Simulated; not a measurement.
## Relaxation: Rb₂GeF₆

Input:

```yaml
crystal:
  lattice:
    - [5.891977, 0.0, 0.0]
    - [-2.945989, 5.102604, 0.0]
    - [0.0, 0.0, 4.849239]
  atoms:
    - { symbol: Rb, position: [0.3333, 0.6667, 0.695] }
    - { symbol: Rb, position: [0.6667, 0.3333, 0.305] }
    - { symbol: F, position: [0.144, 0.856, 0.213] }
    - { symbol: F, position: [0.144, 0.288, 0.213] }
    - { symbol: F, position: [0.712, 0.856, 0.213] }
    - { symbol: F, position: [0.856, 0.144, 0.787] }
    - { symbol: F, position: [0.288, 0.144, 0.787] }
    - { symbol: F, position: [0.856, 0.712, 0.787] }
    - { symbol: Ge, position: [0.0, 0.0, 0.0] }
  symmetry: { tolerance: 0.0003 }
kpoints:
  mp_grid: { grid: [6, 6, 4], shift: [0, 0, 0] }
magnetization:
  spin_polarized: false
scf:
  occupations: { method: gaussian, width: 0.0332 }
  lower_state_search: "off"
hamiltonian:
  pseudopotentials: { kind: paw }
  xc: pbe
basis:
  ecutwfc: 420
  fft_grid_basis: typed
relax:
  max_steps: 60
  cell: { p_target: 0.0 }
output:
  forces: true
  stress: true
  eigenvalues: true
  bader: true
  populations: true
  elf: true
  write_potential: true
  volumetric_format: npy
  dos:
    e_range: [-12, 8]
    de: 0.05
    projected: { site_lists: { F: [F], Ge: [Ge], Rb: [Rb] } }
  write_density: true
checkpoint:
  read: saved_state
```

Launch command:

```bash
dft run input.yaml --threads 2 --pin off --max-ram 2560MiB --backend cpu --events-out ev --progress --plain --runs-dir out
```

Origin of the cell: a database entry, scaled a little.

The saved state is a converged single point of the same cell.

Steps («new basis» is an SCF on plane waves selected anew at the same cell):

```csv
step,ΔF (meV/atom),max force component (eV/Å),P (GPa),volume (Å³),SCF iterations,step was
1,0.0,0.863,4.53,145.79,5,accepted
2,-9.6,0.394,1.37,153.08,7,accepted
3,-13.8,0.038,0.21,151.58,6,accepted
4,-13.8,0.006,0.01,151.74,5,accepted
5,-16.4,0.006,0.33,151.74,7,new basis
6,-16.0,0.008,0.07,153.36,5,accepted
7,-15.9,0.002,0.00,153.74,6,accepted
8,-16.7,0.002,0.03,153.74,6,new basis
9,-16.6,0.000,0.00,154.02,5,accepted
10,-16.7,0.000,0.01,154.02,5,new basis
```

Before:

Space group P-3m1 (No. 164); the run's cell has a = 5.892 Å, b = 5.892 Å, c = 4.849 Å, α = 90.00°, β = 90.00°, γ = 120.00°. Shortest distances: F–Ge 1.80 Å, F–F 2.54 Å, F–Rb 2.99 Å.

After:

Space group P-3m1 (No. 164); the run's cell has a = 5.972 Å, b = 5.972 Å, c = 4.987 Å, α = 90.00°, β = 90.00°, γ = 120.00°. Shortest distances: F–Ge 1.84 Å, F–F 2.57 Å, F–Rb 3.02 Å.

```xyz
9
Lattice="5.9715 0.0000 0.0000 -2.9858 5.1715 0.0000 0.0000 0.0000 4.9873" Properties=species:S:1:pos:R:3 pbc="T T T"
Rb    0.0000    3.4476    3.5166
Rb    2.9858    1.7238    1.4707
F    -1.6705    4.4121    1.0352
F     0.0000    1.5187    1.0352
F     1.6705    4.4121    1.0352
F     4.6563    0.7593    3.9521
F     1.3152    0.7593    3.9521
F     2.9858    3.6528    3.9521
Ge    0.0000    0.0000    0.0000
```

```
Free energy lowered by                                                                 : 16.7 meV/atom
Volume change                                                                          : 5.64 %
Final pressure                                                                         : 0.01 GPa
Relaxation steps listed                                                                : 10
Formation energy (elements under the same functional, gases as molecules, uncorrected) : -2.741 eV/atom
```

Caveats: the relaxation held the start's symmetry, so the end may be a saddle point.

Time: 94 s on 2 threads of Arm Neoverse V1, on a shared host, peak memory 0.51 GiB, from a saved density.
